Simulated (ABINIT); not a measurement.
# SiC (Moissanite 3C) (F-43m) in ABINIT: notebook

Runs on SiC (Moissanite 3C). Level: r2SCAN. Tasks: band structure.

Everything below comes from runs of ABINIT 10.8.3 (patched build). Logs are shortened: lines on timing, memory, paths and dates and some standing lists are left out, and cuts for length are marked. The log counts tension as positive stress, the text compression.

**Experimental background.**

“Insight into the structural, elastic and electronic properties of a new orthorhombic 6O-SiC polytype”, 2020, pmc:7200658 quotes, for a bulk crystal of SiC: band gap 2.4 eV (indirect).

The results are compared with them further down.

## 1. Starting point

The structure is cubic, space group F-43m (No. 216). The conventional cell has a = 4.358 Å, b = 4.358 Å, c = 4.358 Å, α = 90.00°, β = 90.00°, γ = 90.00°. Around Si (site symmetry -43m) lie 4 C at 1.89 Å. C (site symmetry -43m) is surrounded by 4 Si at 1.89 Å.

## 2. Band structure, r2SCAN

run.abi reads:

```
# Datasets: ground state, then fixed potential
ndtset 2

# Pseudopotentials
pp_dirpath "./"
pseudos "Si.upf, C.upf"

# Structure
acell 3*1.0 Angstrom
rprim
     0.0000000000     2.1790000000     2.1790000000
     2.1790000000     0.0000000000     2.1790000000
     2.1790000000     2.1790000000     0.0000000000
ntypat 2
znucl 14 6
natom 2
typat 1 2
xcart
     0.0000000000     0.0000000000     0.0000000000
     6.1765698383     6.1765698383     6.1765698383

# Plane-wave basis
ecut 49.0

# Exchange and correlation
ixc -497498
usekden 1
nc_xccc_gspace 1
boxcutmin 3.0

# Bands and occupations
occopt 3
tsmear 0.05 eV

# SCF cycle
nstep 100

# Output
iomode 3
prtwf 0
prteig 0
prtebands 0
enunit 2
prtden1 1
prtkden1 1
prtvha1 1
prtvclmb1 1
prtpot1 1

# Dataset 1
kptopt1 1
ngkpt1 10 10 10
nshiftk1 1
shiftk1 0.0 0.0 0.0
nband1 8
tolvrs1 1.0e-9

# Dataset 2: bands along G-X-W-K-G-L-U-W-L-K
iscf2 -2
getden2 1
getkden2 1
nband2 12
nbdbuf2 2
tolwfr2 1.0e-12
kptopt2 -9
ndivsm2 5
prteig2 1
kptbounds2
     0.0000000000     0.0000000000     0.0000000000
     0.5000000000     0.0000000000     0.5000000000
     0.5000000000     0.2500000000     0.7500000000
     0.3750000000     0.3750000000     0.7500000000
     0.0000000000     0.0000000000     0.0000000000
     0.5000000000     0.5000000000     0.5000000000
     0.6250000000     0.2500000000     0.6250000000
     0.5000000000     0.2500000000     0.7500000000
     0.5000000000     0.5000000000     0.5000000000
     0.3750000000     0.3750000000     0.7500000000
```

Potentials or basis: PseudoDojo NC SR PBE v0.5 stringent.

On the command line:

```bash
abinit run.abi > log 2>&1
```

run.abo:

```text
.Version 10.8.3 of ABINIT
 DATASET    1 : space group F-4 3 m (#216); Bravais cF (face-center cubic)
================================================================================
 Values of the parameters that define the memory need for DATASET  1.
     intxc =       0    ionmov =       0      iscf =       7    lmnmax =       6
     lnmax =       6     mgfft =      60  mpssoang =       3    mqgrid =    3001
     natom =       2  nloc_mem =       1    nspden =       1   nspinor =       1
    nsppol =       1      nsym =      24    n1xccc =    2501    ntypat =       2
    occopt =       3   xclevel =       2
       mpw =        2301          nfft =      216000          nkpt =          47
================================================================================
================================================================================

 DATASET    2 : space group F-4 3 m (#216); Bravais cF (face-center cubic)
================================================================================
 Values of the parameters that define the memory need for DATASET  2.
     intxc =       0    ionmov =       0      iscf =      -2    lmnmax =       6
     lnmax =       6     mgfft =      60  mpssoang =       3    mqgrid =    3001
     natom =       2  nloc_mem =       1    nspden =       1   nspinor =       1
    nsppol =       1      nsym =      24    n1xccc =    2501    ntypat =       2
    occopt =       3   xclevel =       2
       mpw =        2303          nfft =      216000          nkpt =          87
================================================================================
================================================================================

--------------------------------------------------------------------------------
------------- Echo of variables that govern the present computation ------------
--------------------------------------------------------------------------------
 -outvars: echo values of preprocessed input variables --------
            acell      1.8897261259E+00  1.8897261259E+00  1.8897261259E+00 Bohr
              amu      2.80855000E+01  1.20110000E+01
        boxcutmin      3.00000000E+00
             ecut      4.90000000E+01 Hartree
           enunit           2
           getden1          0
           getden2          1
          getkden1          0
          getkden2          1
             iscf1          7
             iscf2         -2
                       outvar_i_n : Printing only first  50 k-points.
              ixc     -497498
           jdtset        1    2
                       outvar_i_n : Printing only first  50 k-points.
           kptopt1          1
           kptopt2         -9
[... 770 lines left out ...]
   0.68579    0.84009    0.96240    0.96935
 kpt#   6, nband= 12, wtk=  1.00000, kpt=  0.1786  0.0000  0.1786 (reduced coord)
  -0.32341    0.16895    0.20206    0.20206    0.45903    0.53100    0.61063    0.61063
[... 229 lines left out ...]
 kpt#  83, nband= 12, wtk=  1.00000, kpt=  0.4306  0.4306  0.6389 (reduced coord)
  -0.19895   -0.05593    0.10254    0.17774    0.43072    0.57784    0.61426    0.68471
   0.79541    0.86944    0.99394    1.10207
 kpt#  84, nband= 12, wtk=  1.00000, kpt=  0.4167  0.4167  0.6667 (reduced coord)
  -0.19005   -0.04666    0.07462    0.16892    0.41385    0.59664    0.64300    0.68064
   0.78148    0.86037    1.03630    1.11114
 kpt#  85, nband= 12, wtk=  1.00000, kpt=  0.4028  0.4028  0.6944 (reduced coord)
  -0.18084   -0.03815    0.05113    0.16078    0.39899    0.59546    0.67159    0.69202
   0.77062    0.85655    1.07809    1.12293
 kpt#  86, nband= 12, wtk=  1.00000, kpt=  0.3889  0.3889  0.7222 (reduced coord)
  -0.17263   -0.03360    0.03704    0.15373    0.38653    0.57806    0.69687    0.71676
   0.76187    0.86054    1.09996    1.15003
 kpt#  87, nband= 12, wtk=  1.00000, kpt=  0.3750  0.3750  0.7500 (reduced coord)
  -0.16763   -0.03504    0.03674    0.14806    0.37661    0.55539    0.71545    0.73919
   0.75987    0.87491    1.10272    1.17976
 Eigenvalues (   eV  ) for nkpt=  87  k points:
 kpt#   1, nband= 12, wtk=  1.00000, kpt=  0.0000  0.0000  0.0000 (reduced coord)
  -9.65702    6.82762    6.82762    6.82762   13.16433   14.49085   14.49085   14.49085
  22.21900   22.21900   24.11302   25.25345
 kpt#   2, nband= 12, wtk=  1.00000, kpt=  0.0357  0.0000  0.0357 (reduced coord)
  -9.62238    6.70514    6.75479    6.75479   13.28064   14.39395   14.59717   14.59717
  21.70039   22.25920   24.23037   25.32456
 kpt#   3, nband= 12, wtk=  1.00000, kpt=  0.0714  0.0000  0.0714 (reduced coord)
  -9.51862    6.36522    6.55018    6.55018   13.57105   14.13889   14.90133   14.90133
  20.63958   22.37972   24.64579   25.53478
 kpt#   4, nband= 12, wtk=  1.00000, kpt=  0.1071  0.0000  0.1071 (reduced coord)
  -9.34630    5.86701    6.24759    6.24759   13.57874   14.11664   15.36695   15.36695
  19.53694   22.58022   25.31893   25.88623
 kpt#   5, nband= 12, wtk=  1.00000, kpt=  0.1429  0.0000  0.1429 (reduced coord)
  -9.10638    5.26538    5.88576    5.88576   13.08586   14.41898   15.95137   15.95137
  18.66142   22.86014   26.18835   26.37732
 kpt#   6, nband= 12, wtk=  1.00000, kpt=  0.1786  0.0000  0.1786 (reduced coord)
  -8.80033    4.59724    5.49832    5.49832   12.49093   14.44935   16.61621   16.61621
[... 230 lines left out ...]
  -5.41372   -1.52180    2.79035    4.83668   11.72056   15.72379   16.71496   18.63184
  21.64421   23.65880   27.04652   29.98884
 kpt#  84, nband= 12, wtk=  1.00000, kpt=  0.4167  0.4167  0.6667 (reduced coord)
  -5.17162   -1.26978    2.03051    4.59643   11.26147   16.23538   17.49692   18.52120
  21.26504   23.41179   28.19912   30.23563
 kpt#  85, nband= 12, wtk=  1.00000, kpt=  0.4028  0.4028  0.6944 (reduced coord)
  -4.92100   -1.03803    1.39139    4.37503   10.85717   16.20338   18.27492   18.83085
  20.96955   23.30785   29.33622   30.55649
 kpt#  86, nband= 12, wtk=  1.00000, kpt=  0.3889  0.3889  0.7222 (reduced coord)
  -4.69752   -0.91433    1.00782    4.18331   10.51804   15.72968   18.96288   19.50390
  20.73144   23.41658   29.93141   31.29403
 kpt#  87, nband= 12, wtk=  1.00000, kpt=  0.3750  0.3750  0.7500 (reduced coord)
  -4.56150   -0.95362    0.99971    4.02900   10.24807   15.11301   19.46844   20.11430
  20.67702   23.80756   30.00655   32.10283

== END DATASET(S) ==============================================================
================================================================================

 -outvars: echo values of variables after computation  --------
            acell      1.8897261259E+00  1.8897261259E+00  1.8897261259E+00 Bohr
           etotal1    -1.0342838235E+01
            fcart1    -0.0000000000E+00 -0.0000000000E+00 -0.0000000000E+00
                      -0.0000000000E+00 -0.0000000000E+00 -0.0000000000E+00
            rprim      0.0000000000E+00  2.1790000000E+00  2.1790000000E+00
                       2.1790000000E+00  0.0000000000E+00  2.1790000000E+00
                       2.1790000000E+00  2.1790000000E+00  0.0000000000E+00
           strten1    -1.2212786601E-04 -1.2212786601E-04 -1.2212786601E-04
                       0.0000000000E+00  0.0000000000E+00  0.0000000000E+00
           xangst      0.0000000000E+00  0.0000000000E+00  0.0000000000E+00
                       3.2685000000E+00  3.2685000000E+00  3.2685000000E+00
             xred      0.0000000000E+00  0.0000000000E+00  0.0000000000E+00
                       7.5000000000E-01  7.5000000000E-01  7.5000000000E-01
 Calculation completed.
```

It took 12 min on 1 thread of Arm Neoverse V1, shared host; peak memory 0.16 GiB.

What came out:

- Free energy: -281.4430 eV
- Pressure: 3.6 GPa
- Band gap on the k mesh: 1.61 eV, indirect (least direct gap 5.04 eV)
- Band gap along the path: 1.61 eV, indirect (least direct gap 5.04 eV)
- Valence electrons inside the program's atomic spheres: Si 1.94; C 4.26

Levels at the corners of the path, in eV from the valence-band top:
```csv
point,band 2,band 3,band 4,band 5,band 6,band 7
Γ,0.00,0.00,0.00,6.34,7.66,7.66
X,-8.32,-3.43,-3.43,1.61,4.60,15.04
W,-7.54,-5.27,-4.93,5.74,9.93,9.96
K,-7.78,-5.83,-2.80,3.42,8.29,12.64
Γ,0.00,0.00,0.00,6.34,7.66,7.66
L,-9.02,-1.15,-1.15,5.59,7.66,7.66
U,-7.78,-5.83,-2.80,3.42,8.29,12.64
W,-7.54,-5.27,-4.93,5.74,9.93,9.96
L,-9.02,-1.15,-1.15,5.59,7.66,7.66
K,-7.78,-5.83,-2.80,3.42,8.29,12.64
```

Caveat: a meta-GGA on potentials with a model core is unreliable; the potentials were made for another functional, which shifts forces and pressure.

## 3. Band structure, r2SCAN

Changes to run.abi since step 2:

```diff
@@ -1,9 +1,6 @@
-# Datasets: ground state, then fixed potential
 ndtset 2
 
-# Pseudopotentials
 pp_dirpath "./"
-pseudos "Si.upf, C.upf"
+pseudos "Si.LDA_PW-JTH.xml, C.LDA_PW-JTH.xml"
 
-# Structure
 acell 3*1.0 Angstrom
@@ -21,12 +18,9 @@
 
-# Plane-wave basis
-ecut 49.0
+ecut 24.0
+pawecutdg 46.0
 
-# Exchange and correlation
 ixc -497498
 usekden 1
-nc_xccc_gspace 1
-boxcutmin 3.0
+pawxcdev 0
 
-# Bands and occupations
 occopt 3
@@ -34,6 +28,4 @@
 
-# SCF cycle
 nstep 100
 
-# Output
 iomode 3
@@ -42,10 +34,5 @@
 prtebands 0
-enunit 2
 prtden1 1
 prtkden1 1
-prtvha1 1
-prtvclmb1 1
-prtpot1 1
 
-# Dataset 1
 kptopt1 1
@@ -55,5 +42,4 @@
 nband1 8
-tolvrs1 1.0e-9
+tolvrs1 1.0e-7
 
-# Dataset 2: bands along G-X-W-K-G-L-U-W-L-K
 iscf2 -2
@@ -65,4 +51,5 @@
 kptopt2 -9
-ndivsm2 5
+ndivsm2 8
 prteig2 1
+prtvol2 -3
 kptbounds2
```

Potentials or basis: JTH PAW LDA v2.0.

On the command line:

```bash
abinit run.abi > log 2>&1
```

Wall time 3.1 min (1 thread of Arm Neoverse V1, shared host); peak memory 0.13 GiB.

Results (log left out):

| Property | Result |
| --- | --- |
| Free energy | -211.4566 eV |
| Pressure | 0.8 GPa |
| Band gap on the k mesh | 1.70 eV, indirect (least direct gap 5.03 eV) |
| Band gap along the path | 1.70 eV, indirect (least direct gap 5.03 eV) |
| Valence electrons inside the program's atomic spheres | Si 1.68; C 2.57 |

Levels at the corners of the path, in eV from the valence-band top:
```csv
point,band 1,band 2,band 3,band 4,band 5,band 6,band 7,band 8
Γ,-16.18,0.00,0.00,0.00,6.73,7.81,7.81,7.81
X,-11.09,-8.07,-3.33,-3.33,1.70,4.79,15.14,15.14
W,-10.87,-7.26,-5.18,-4.82,5.72,10.12,10.18,10.46
K,-11.10,-7.52,-5.73,-2.72,3.52,8.39,12.72,13.41
Γ,-16.18,0.00,0.00,0.00,6.73,7.81,7.81,7.81
L,-12.55,-8.83,-1.11,-1.11,5.93,7.76,7.76,10.91
U,-11.10,-7.52,-5.73,-2.72,3.52,8.39,12.72,13.41
W,-10.87,-7.26,-5.18,-4.82,5.72,10.12,10.18,10.46
L,-12.55,-8.83,-1.11,-1.11,5.93,7.76,7.76,10.91
K,-11.10,-7.52,-5.73,-2.72,3.52,8.39,12.72,13.41
```

Caveat: totals of a meta-GGA on PAW files have another zero than those of a GGA; the PAW data sets were made with another functional, which shifts forces and pressure a little.

## 4. Against experiment

Step 3. A measured gap of SiC is 2.4 eV (indirect; quoted in “Insight into the structural, elastic and electronic properties of a new orthorhombic 6O-SiC polytype”, 2020, pmc:7200658); the calculated 1.70 eV misses it by -0.70 eV. The value is that of r2SCAN, without temperature or zero-point motion.
